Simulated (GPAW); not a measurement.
Set up this calculation in GPAW 26.7.0, as an ASE script.

```
Task                : band structure
Functional          : r2SCAN
Potentials or basis : GPAW PAW data sets (gpaw-data 1.2.1)
Cutoff              : 800 eV
Basis               : pw
k mesh              : 4 × 4 × 4
Occupations         : fermi-dirac, width 0.05 eV
Spin                : no spin polarisation
Maxiter             : 150
Band path           : GXSRAZGYX1A1TY,ZT
Band points         : 80
```

ZrPbO3:

```xyz
5
Lattice="4.1340 0.0000 0.0000 0.0000 2.9450 2.9485 0.0000 -2.9450 2.9485" Properties=species:S:1:pos:R:3 pbc="T T T"
Pb    0.0000    0.0000    0.0000
Zr    2.0670    0.0000    3.1313
O     0.0000    0.0000    3.0664
O     2.0670   -1.4136    1.6394
O     2.0670    1.4136    1.6394
```

The input as run:

run.py

```python
from ase import Atoms
from ase.dft.bandgap import bandgap
from ase.io import write
from ase.units import GPa
from gpaw import GPAW, PW

atoms = Atoms(['Pb', 'Zr', 'O', 'O', 'O'],
              cell=[[4.134, 0.0, 0.0],
                    [0.0, 2.945, 2.9485],
                    [0.0, -2.945, 2.9485]],
              scaled_positions=[[0.0, 0.0, 0.0],
                                [0.5, 0.531, 0.531],
                                [0.0, 0.52, 0.52],
                                [0.5, 0.038, 0.518],
                                [0.5, 0.518, 0.038]],
              pbc=True)

calc = GPAW(mode=PW(800),
            xc='MGGA_X_R2SCAN+MGGA_C_R2SCAN',
            kpts={'size': (4, 4, 4), 'gamma': True},
            occupations={'name': 'fermi-dirac', 'width': 0.05},
            nbands=38,
            convergence={'density': 1e-05, 'energy': 1e-05},
            maxiter=150,
            txt='gpaw.txt')
atoms.calc = calc
energy = atoms.get_potential_energy()
forces = atoms.get_forces()
stress = atoms.get_stress()
calc.write('gs.gpw')
write('result.traj', atoms)
print(f'Energy: {energy:.6f} eV')
print('Forces (eV/A):')
print(forces.round(4))
print('Stress (GPa):', (stress / GPa).round(3))
print('Fermi level:', round(calc.get_fermi_level(), 4), 'eV')
print(f'Gap: {bandgap(calc)[0]:.4f} eV, direct: {bandgap(calc, direct=True)[0]:.4f} eV')

path = atoms.cell.bandpath('GXSRAZGYX1A1TY,ZT', npoints=80, eps=1e-4)
bs_calc = calc.fixed_density(kpts=path, symmetry='off', nbands=56,
                             convergence={'bands': 'CBM+6.0', 'eigenstates': 1e-6}, txt='bands.txt')
bs = bs_calc.band_structure()
bs.write('bs.json')
print(f'Gap on the path: {bandgap(bs_calc)[0]:.4f} eV')
```

Potentials or basis: GPAW PAW data sets (gpaw-data 1.2.1), pw.

The run is started by

```bash
$ OMP_NUM_THREADS=1 python run.py
```

It gave:

| Item | Value |
| --- | --- |
| Pressure | -0.2 GPa |
| Largest force | 0.963 eV/Å |
| Band gap on the k mesh | 2.79 eV, direct |
| Band gap along the path | 2.79 eV, direct |

Caveat: the PAW data sets were made with another functional, which shifts forces and pressure a little; spin-orbit coupling is left out, which as a rule narrows the gap of such compounds by several tenths of an eV.

Run time: 9.2 min on 1 thread of Arm Neoverse V2, with other jobs on the host, peak memory 0.85 GiB.
